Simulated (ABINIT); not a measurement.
# InP (F-43m) in ABINIT: further runs

Aim: see how the results for InP move with the level of theory and the settings. Levels: BP86, RPBE+D3, LDA. Tasks: equation of state.

All numbers are computed with ABINIT 10.8.3 (patched build); they aren't measurements. Logs are shortened: lines on timing, memory, paths and dates and some standing lists are left out, and cuts for length are marked. The log counts tension as positive stress, the text compression.

**Experimental background.**

A printed reference work, data compilation reports, for a bulk crystal of InP: bulk modulus 71 GPa.

The runs below are set against these values where they give the same quantity.

## 1. Starting point

The structure is cubic, space group F-43m (No. 216). Conventional cell: a = 5.861 Å, b = 5.861 Å, c = 5.861 Å, α = 90.00°, β = 90.00°, γ = 90.00°. In (site symmetry -43m) is surrounded by 4 P at 2.54 Å. P (site symmetry -43m) has 4 In at 2.54 Å as nearest neighbours.

## 2. Equation of state, BP86

The input, run.abi:

```
ndtset 7
getwfk -1
scalecart1 3*0.9795861087
scalecart2 3*0.9864848297
scalecart3 3*0.9932883884
scalecart4 3*1.0000000000
scalecart5 3*1.0066227096
scalecart6 3*1.0131594038
scalecart7 3*1.0196128224

pp_dirpath "./"
pseudos "In.GGA_PBE-JTH.xml, P.GGA_PBE-JTH.xml"

acell 4.1443528445 4.1443528445 4.1443528445 Angstrom
rprim
     0.0000000000     0.7071067812     0.7071067812
     0.7071067812     0.0000000000     0.7071067812
     0.7071067812     0.7071067812     0.0000000000
ntypat 2
znucl 49 15
natom 2
typat 1 2
xred
     0.0000000000     0.0000000000     0.0000000000
     0.7500000000     0.7500000000     0.7500000000

ecut 22.0
pawecutdg 44.0
pawxcdev 0

kptopt 1
ngkpt 8 8 8
nshiftk 1
shiftk 0.0 0.0 0.0

ixc -106132

nband 13
occopt 3
tsmear 0.05 eV

nstep 100
tolvrs 1.0e-9

iomode 3
prtwf 1
prtden 0
prteig 0
prtebands 0
```

Potentials or basis: JTH PAW PBE v2.0.

The run is started by

```
$ abinit run.abi > log 2>&1
```

run.abo:

```text
.Version 10.8.3 of ABINIT
 DATASET    1 : space group F-4 3 m (#216); Bravais cF (face-center cubic)
================================================================================
 Values of the parameters that define the memory need for DATASET  1.
     intxc =       0    ionmov =       0      iscf =      17    lmnmax =      18
     lnmax =       6     mgfft =      36  mpssoang =       3    mqgrid =    3001
     natom =       2  nloc_mem =       2    nspden =       1   nspinor =       1
    nsppol =       1      nsym =      24    n1xccc =       1    ntypat =       2
    occopt =       3   xclevel =       2
       mpw =        1588          nfft =       46656          nkpt =          29
 PAW method is used; the additional fine FFT grid is defined by:
   mgfftf=        48    nfftf =    110592
================================================================================
================================================================================
[... 71 lines left out ...]
 DATASET    7 : space group F-4 3 m (#216); Bravais cF (face-center cubic)
================================================================================
 Values of the parameters that define the memory need for DATASET  7.
     intxc =       0    ionmov =       0      iscf =      17    lmnmax =      18
     lnmax =       6     mgfft =      36  mpssoang =       3    mqgrid =    3001
     natom =       2  nloc_mem =       2    nspden =       1   nspinor =       1
    nsppol =       1      nsym =      24    n1xccc =       1    ntypat =       2
    occopt =       3   xclevel =       2
       mpw =        1797          nfft =       46656          nkpt =          29
 PAW method is used; the additional fine FFT grid is defined by:
   mgfftf=        48    nfftf =    110592
================================================================================
================================================================================

--------------------------------------------------------------------------------
------------- Echo of variables that govern the present computation ------------
--------------------------------------------------------------------------------
 -outvars: echo values of preprocessed input variables --------
            acell      7.8316918452E+00  7.8316918452E+00  7.8316918452E+00 Bohr
              amu      1.14820000E+02  3.09737620E+01
             ecut      2.20000000E+01 Hartree
           getwfk          -1
              ixc     -106132
           jdtset        1    2    3    4    5    6    7
         kptrlatt        8    0    0      0    8    0      0    0    8
          kptrlen1     6.13745323E+01
          kptrlen2     6.18067616E+01
          kptrlen3     6.22330286E+01
          kptrlen4     6.26535348E+01
          kptrlen5     6.30684709E+01
          kptrlen6     6.34780179E+01
          kptrlen7     6.38823474E+01
            natom           2
            nband          13
           ndtset           7
            ngfft          36      36      36
          ngfftdg          48      48      48
             nkpt          29
            nstep         100
             nsym          24
           ntypat           2
           occopt           3
        pawecutdg      4.40000000E+01 Hartree
         pawxcdev           0
           prtden           0
        prtebands           0
           prteig           0
            rprim1     0.0000000000E+00  6.9267198023E-01  6.9267198023E-01
                       6.9267198023E-01  0.0000000000E+00  6.9267198023E-01
                       6.9267198023E-01  6.9267198023E-01  0.0000000000E+00
            rprim2     0.0000000000E+00  6.9755011263E-01  6.9755011263E-01
                       6.9755011263E-01  0.0000000000E+00  6.9755011263E-01
                       6.9755011263E-01  6.9755011263E-01  0.0000000000E+00
            rprim3     0.0000000000E+00  7.0236095512E-01  7.0236095512E-01
                       7.0236095512E-01  0.0000000000E+00  7.0236095512E-01
                       7.0236095512E-01  7.0236095512E-01  0.0000000000E+00
            rprim4     0.0000000000E+00  7.0710678120E-01  7.0710678120E-01
                       7.0710678120E-01  0.0000000000E+00  7.0710678120E-01
                       7.0710678120E-01  7.0710678120E-01  0.0000000000E+00
            rprim5     0.0000000000E+00  7.1178974407E-01  7.1178974407E-01
                       7.1178974407E-01  0.0000000000E+00  7.1178974407E-01
                       7.1178974407E-01  7.1178974407E-01  0.0000000000E+00
            rprim6     0.0000000000E+00  7.1641188486E-01  7.1641188486E-01
                       7.1641188486E-01  0.0000000000E+00  7.1641188486E-01
[... 20 lines left out ...]
                       4.4535954493E+00  4.4535954493E+00  4.4535954493E+00
           xangst7     0.0000000000E+00  0.0000000000E+00  0.0000000000E+00
                       4.4819630641E+00  4.4819630641E+00  4.4819630641E+00
            xcart1     0.0000000000E+00  0.0000000000E+00  0.0000000000E+00
                       8.1371902485E+00  8.1371902485E+00  8.1371902485E+00
            xcart2     0.0000000000E+00  0.0000000000E+00  0.0000000000E+00
                       8.1944962931E+00  8.1944962931E+00  8.1944962931E+00
            xcart3     0.0000000000E+00  0.0000000000E+00  0.0000000000E+00
                       8.2510118470E+00  8.2510118470E+00  8.2510118470E+00
            xcart4     0.0000000000E+00  0.0000000000E+00  0.0000000000E+00
                       8.3067636180E+00  8.3067636180E+00  8.3067636180E+00
            xcart5     0.0000000000E+00  0.0000000000E+00  0.0000000000E+00
                       8.3617769012E+00  8.3617769012E+00  8.3617769012E+00
            xcart6     0.0000000000E+00  0.0000000000E+00  0.0000000000E+00
                       8.4160756748E+00  8.4160756748E+00  8.4160756748E+00
            xcart7     0.0000000000E+00  0.0000000000E+00  0.0000000000E+00
                       8.4696826976E+00  8.4696826976E+00  8.4696826976E+00
             xred      0.0000000000E+00  0.0000000000E+00  0.0000000000E+00
                       7.5000000000E-01  7.5000000000E-01  7.5000000000E-01
            znucl       49.00000   15.00000

================================================================================

 chkinp: Checking input parameters for consistency, jdtset=   1.

 chkinp: Checking input parameters for consistency, jdtset=   2.
[... 31 lines left out ...]
 getcut: wavevector=  0.0000  0.0000  0.0000  ngfft=  36  36  36
         ecut(hartree)=     22.000   => boxcut(ratio)=   2.22243

 getcut : COMMENT -
  Note that boxcut > 2.2 ; recall that boxcut=Gcut(box)/Gcut(sphere) = 2
  is sufficient for exact treatment of convolution.
  Such a large boxcut is a waste : you could raise ecut
  e.g. ecut=   27.165540 Hartrees makes boxcut=2

 Fine grid specifications (used for densities):

 getcut: wavevector=  0.0000  0.0000  0.0000  ngfft=  48  48  48
         ecut(hartree)=     44.000   => boxcut(ratio)=   2.09533

--- Pseudopotential description ------------------------------------------------
- pspini: atom type   1  psp file is ./In.GGA_PBE-JTH.xml
 Pseudopotential format is: paw10
 basis_size (lnmax)=  6 (lmn_size= 18), orbitals=   0   0   1   1   2   2
 Spheres core radius: rc_sph= 2.50644782
 Shapefunction is BESSEL type: shapef(r,l)=aa(1,l)*jl(q(1,l)*r)+aa(2,l)*jl(q(2,l)*r)
 Radius for shape functions =  1.40569481
 Compensation charge density is not taken into account in XC energy/potential

- pspini: atom type   2  psp file is ./P.GGA_PBE-JTH.xml
 Pseudopotential format is: paw10
 basis_size (lnmax)=  4 (lmn_size=  8), orbitals=   0   0   1   1
 Spheres core radius: rc_sph= 1.60765221
 Shapefunction is SIN type: shapef(r)=[sin(pi*r/rshp)/(pi*r/rshp)]**2
 Radius for shape functions =  1.60765221
 Compensation charge density is not taken into account in XC energy/potential

   4.69646342E+02                                ecore*ucvol(ha*bohr**3)
--------------------------------------------------------------------------------

================================================================================

--- !BeginCycle
iteration_state: {dtset: 1, }
solver: {iscf: 17, nstep: 100, nline: 4, wfoptalg: 10, }
tolerances: {tolvrs: 1.00E-09, }
...
[... 162 lines left out ...]
 getcut: wavevector=  0.0000  0.0000  0.0000  ngfft=  36  36  36
         ecut(hartree)=     22.000   => boxcut(ratio)=   2.20689

 getcut : COMMENT -
  Note that boxcut > 2.2 ; recall that boxcut=Gcut(box)/Gcut(sphere) = 2
  is sufficient for exact treatment of convolution.
  Such a large boxcut is a waste : you could raise ecut
  e.g. ecut=   26.786918 Hartrees makes boxcut=2

 Fine grid specifications (used for densities):

 getcut: wavevector=  0.0000  0.0000  0.0000  ngfft=  48  48  48
         ecut(hartree)=     44.000   => boxcut(ratio)=   2.08067
--------------------------------------------------------------------------------
[... 1039 lines left out ...]
-Cartesian components of stress tensor (GPa)         [Pressure= -1.7908E-01 GPa]
- sigma(1 1)=  1.79079018E-01  sigma(3 2)=  0.00000000E+00
- sigma(2 2)=  1.79079018E-01  sigma(3 1)=  0.00000000E+00
- sigma(3 3)=  1.79079018E-01  sigma(2 1)=  0.00000000E+00

== END DATASET(S) ==============================================================
================================================================================

 -outvars: echo values of variables after computation  --------
            acell      7.8316918452E+00  7.8316918452E+00  7.8316918452E+00 Bohr
           etotal1    -6.4767775663E+01
           etotal2    -6.4769637842E+01
           etotal3    -6.4771072336E+01
           etotal4    -6.4772116706E+01
           etotal5    -6.4772814226E+01
           etotal6    -6.4773198126E+01
           etotal7    -6.4773301670E+01
            fcart1     1.9854361082E-28  2.0164585474E-28 -5.9563083247E-28
                      -1.9854361082E-28 -2.0164585474E-28  5.9563083247E-28
            fcart2    -3.0805491960E-30  2.7114980133E-47  3.0805491960E-30
                       3.0805491960E-30 -2.7114980133E-47 -3.0805491960E-30
            fcart3     1.1472933306E-30 -3.8243111020E-31 -3.8243111020E-31
                      -1.1472933306E-30  3.8243111020E-31  3.8243111020E-31
            fcart4    -4.5583725734E-30  1.5194575245E-30  1.5194575245E-30
                       4.5583725734E-30 -1.5194575245E-30 -1.5194575245E-30
            fcart5    -7.5473040196E-30 -3.7736520098E-30  1.8113529647E-29
                       7.5473040196E-30  3.7736520098E-30 -1.8113529647E-29
[... 38 lines left out ...]
                       0.0000000000E+00  0.0000000000E+00  0.0000000000E+00
           xangst1     0.0000000000E+00  0.0000000000E+00  0.0000000000E+00
                       4.3060156374E+00  4.3060156374E+00  4.3060156374E+00
           xangst2     0.0000000000E+00  0.0000000000E+00  0.0000000000E+00
                       4.3363406902E+00  4.3363406902E+00  4.3363406902E+00
           xangst3     0.0000000000E+00  0.0000000000E+00  0.0000000000E+00
                       4.3662474334E+00  4.3662474334E+00  4.3662474334E+00
           xangst4     0.0000000000E+00  0.0000000000E+00  0.0000000000E+00
                       4.3957500000E+00  4.3957500000E+00  4.3957500000E+00
           xangst5     0.0000000000E+00  0.0000000000E+00  0.0000000000E+00
                       4.4248617758E+00  4.4248617758E+00  4.4248617758E+00
           xangst6     0.0000000000E+00  0.0000000000E+00  0.0000000000E+00
                       4.4535954493E+00  4.4535954493E+00  4.4535954493E+00
           xangst7     0.0000000000E+00  0.0000000000E+00  0.0000000000E+00
                       4.4819630641E+00  4.4819630641E+00  4.4819630641E+00
             xred      0.0000000000E+00  0.0000000000E+00  0.0000000000E+00
                       7.5000000000E-01  7.5000000000E-01  7.5000000000E-01
 Calculation completed.
```

It took 2.1 min on 1 thread of Arm Neoverse V2, shared host; peak memory 0.16 GiB.

Results:

```yaml
Equilibrium_volume: "26.62 Å³/atom (rough: see the caveat)"
Bulk_modulus: 59 GPa (rough)
```

Energy against volume, from the lowest point:
```
volume (Å³/atom)  energy (meV/atom)
          23.657              75.19
          24.160              49.85
          24.663              30.33
          25.167              16.12
          25.670               6.63
          26.173               1.41
          26.677               0.00
```

Caveat: pressures at fixed basis lie under the slope of the energies; the minimum lies near or beyond the end of the volumes run; the PAW data sets were made with another functional, which shifts forces and pressure a little.

(Continued in part 2 of 2.)
